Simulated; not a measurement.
# LaRhGe₃

Computed with an electronic-structure code (plane waves, PAW, 420 eV cutoff): PBE, scalar-relativistic, no spin polarisation, Γ-centred 10×10×10 mesh, 0.05 eV Gaussian smearing; PAW files: the program's generated set soft_2.

```yaml
crystal:
  lattice:
    - [-2.23234, 2.23234, 5.07509]
    - [2.23234, -2.23234, 5.07509]
    - [2.23234, 2.23234, -5.07509]
  atoms:
    - { symbol: Ge, position: [0.34148, 0.84148, 0.50000] }
    - { symbol: Ge, position: [0.84148, 0.34148, 0.50000] }
    - { symbol: Ge, position: [0.00041, 0.00041, 0.00000] }
    - { symbol: La, position: [0.57944, 0.57944, 0.00000] }
    - { symbol: Rh, position: [0.23898, 0.23898, 0.00000] }
```

The chain of runs began from a structure of the Materials Project database, expanded in volume; all values here are this work's own. Such entries can be computed or ordered models and not known phases.

The cell has space group I4mm (read at 0.01 Å). In it the stress is -0.03, -0.03, -0.01, 0.00, 0.00, 0.00 GPa and the largest force component 0.006 eV/Å. Each change below starts from this cell, without further relaxation. Stress is in GPa, positive in compression, in the order xx, yy, zz, yz, xz, xy; energies are counted from the cell above and are free energies with the smearing's entropy, which match forces and stress in a metal.

**Question.** One atom was moved along a Cartesian axis, and these forces appeared. Which atom, and about how far?
| atom | Fx (eV/Å) | Fy | Fz |
| --- | --- | --- | --- |
| Ge1 | 0.000 | -0.381 | -0.036 |
| Ge2 | 0.000 | 0.175 | -0.008 |
| Ge3 | 0.000 | 0.197 | 0.045 |
| La4 | 0.000 | 0.010 | -0.005 |
| Rh5 | 0.000 | -0.001 | 0.004 |

**Answer.** Atom 1 (Ge) is moved by 0.12 Å along y; the energy changes by 22.7 meV per cell.

**Question.** One atom was moved along a Cartesian axis, and these forces appeared. Which atom, and about how far?
```
atom  Fx (eV/Å)     Fy      Fz
 Ge1      0.017  0.000   0.004
 Ge2      0.002  0.000   0.005
 Ge3      0.047  0.000  -0.005
 La4     -0.083  0.000   0.002
 Rh5      0.017  0.000  -0.006
```

**Answer.** Atom 4 (La) is moved by 0.02 Å along x; the energy changes by 0.8 meV per cell.

**Question.** A single strain component, atoms carried along, gave the stress -0.03, -0.01, 0.00, -0.57, 0.00, 0.00. Which component, and about how large?

**Answer.** An engineering strain of 1 % in yz; the energy changes by 1.8 meV per cell.

**Question.** A single strain component, atoms carried along, gave the stress -0.01, -0.03, 0.00, 0.00, 0.57, 0.00. Which component, and about how large?

**Answer.** An engineering strain of -1 % in xz; the energy changes by 1.8 meV per cell.

**Question.** All atoms and the cell are disturbed at random:
```
CELL_PARAMETERS angstrom
-2.22938 2.21228 5.05953
2.19793 -2.30209 5.08521
2.20330 2.27602 -5.09904
ATOMIC_POSITIONS crystal
Ge 0.34032 0.84270 0.49857
Ge 0.81151 0.30414 0.44196
Ge 0.01188 0.02282 0.02170
La 0.58592 0.58453 0.01195
Rh 0.25217 0.24760 0.02581
```
Give the energy change, the stress and the forces.

**Answer.** 307.6 meV per cell; stress 2.56, 2.32, 3.92, 3.24, 0.95, 0.04 GPa.
```
atom  Fx (eV/Å)      Fy      Fz
 Ge1      0.254  -0.135   0.162
 Ge2      0.436   2.091   0.601
 Ge3     -0.433  -0.016  -0.887
 La4      0.107  -0.061  -0.105
 Rh5     -0.365  -1.879   0.229
```

**Question.** All atoms and the cell are disturbed at random:
```xyz
5
Lattice="-2.2581 2.2195 5.0770 2.2542 -2.2055 5.0691 2.2740 2.2214 -5.0709" Properties=species:S:1:pos:R:3 pbc="T T T"
Ge    2.2465    0.0111    3.5242
Ge    0.0147    2.2355    3.3837
Ge   -0.0831   -0.0798    0.0013
La    0.1237    0.0493    5.9066
Rh   -0.0356    0.0333    2.4238
```
Give the energy change, the stress and the forces.

**Answer.** 162.2 meV per cell; stress -1.84, 1.95, -0.25, 0.45, -0.27, 0.18 GPa.
```tsv
atom	Fx (eV/Å)	Fy	Fz
Ge1	0.050	-0.157	-0.440
Ge2	-0.079	0.159	0.616
Ge3	0.598	0.596	-0.058
La4	-0.758	-0.322	-0.101
Rh5	0.189	-0.275	-0.017
```

For elements this heavy, spin–orbit coupling would shift levels and gaps; it isn't included here.

The forces reflect a directional Rh–Ge framework. Moving Ge1 along y leaves Rh almost force-free, because both short Rh–Ge1 bonds lie in the xz plane and the motion is transverse to them. The reaction falls instead on the other Ge atoms, a sign of direct Ge–Ge interaction. In the first random distortion, the paired forces of 2.091 and -1.879 eV/Å on Ge2 and Rh oppose each other along a markedly shortened Rh–Ge contact. This stiffness probably combines Rh 4d–Ge 4p covalency with short-range repulsion.

La is not a loose guest: per unit displacement, its restoring force along x exceeds that of Ge1 along y. Electropositive La largely donates charge to the framework, but electrostatic attraction and the size of its Ge cage still hold it in place. The equal yz and xz shear responses follow from the tetragonal symmetry and say nothing separate about bonding.

Since every periodic image moves together, the restoring forces don't rule out instabilities that enlarge the cell.

Timing: 7 timed runs behind this (PBE single point; inputs of 5 atoms) needed 54 s to 2.4 min of wall time each (median 84 s), on 4 threads of Arm Neoverse N1. Launch command: `dft run input.yaml --threads 4 --pin off --max-ram 7168MiB --backend cpu --events-out ev --progress --plain --runs-dir out`. The hosts were shared with other jobs. The program was a development build.
